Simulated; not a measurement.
# TiRu: the cost of one run

Program: an electronic-structure code. Level of theory: DFT r2SCAN, scalar-relativistic, plane waves, PAW. These are calculated values, not measurements.

1 further run of the same task is left out (set aside as unsound or not needed).

**1. The structure to begin with**

It takes space group Pm-3m (No. 221, cubic). Conventional cell: a = 3.066 Å, b = 3.066 Å, c = 3.066 Å, α = 90.00°, β = 90.00°, γ = 90.00°. Ti (site symmetry m-3m) has 8 Ru at 2.66 Å as nearest neighbours. Ru (site symmetry m-3m) has 8 Ti at 2.66 Å as nearest neighbours.

As a file:

```
CELL_PARAMETERS angstrom
3.06614 0.00000 0.00000
0.00000 3.06614 0.00000
0.00000 0.00000 3.06614
ATOMIC_POSITIONS crystal
Ti 0.50000 0.50000 0.50000
Ru 0.00000 0.00000 0.00000
```

This cell was relaxed beforehand with the same method: volume 14.41 Å³/atom, gap on the mesh none (metal).

**2. Static run: bands, density of states and charges**

input.yaml reads:

```yaml
crystal:
  lattice:
    - [3.0661356794, 0.0, 0.0]
    - [0.0, 3.0661356794, 0.0]
    - [0.0, 0.0, 3.0661356794]
  atoms:
    - { symbol: Ti, position: [0.5, 0.5, 0.5] }
    - { symbol: Ru, position: [0.0, 0.0, 0.0] }
basis:
  ecutwfc: 500
kpoints:
  mp_grid: { grid: [14, 14, 14] }
  band_path:
    path:
      - [[0.0, 0.0, 0.0], [0.0, 0.5, 0.0], [0.5, 0.5, 0.0], [0.0, 0.0, 0.0], [0.5, 0.5, 0.5], [0.0, 0.5, 0.0]]
      - [[0.5, 0.5, 0.5], [0.5, 0.5, 0.0]]
    npoints: 14
hamiltonian:
  xc: r2scan
scf:
  occupations: { method: gaussian, width: 0.1 }
  n_extra_bands: 6
output:
  forces: true
  stress: true
  eigenvalues: true
  populations: true
  dos: { projected: true, de: 0.02, nscf_kmesh: { grid: [21, 21, 21] } }
  bader: true
  write_density: true
  write_potential: true
  elf: true
  volumetric_format: npy
```

Launch:

```bash
$ dft run input.yaml --threads 1 --pin off --max-ram 2560MiB --backend cpu --events-out ev --progress --plain --runs-dir out
```

What time and memory should one allow on 1 thread of Intel Xeon Platinum 8488C (Sapphire Rapids), shared host?

About 20 s, with a peak of 0.5 GiB.
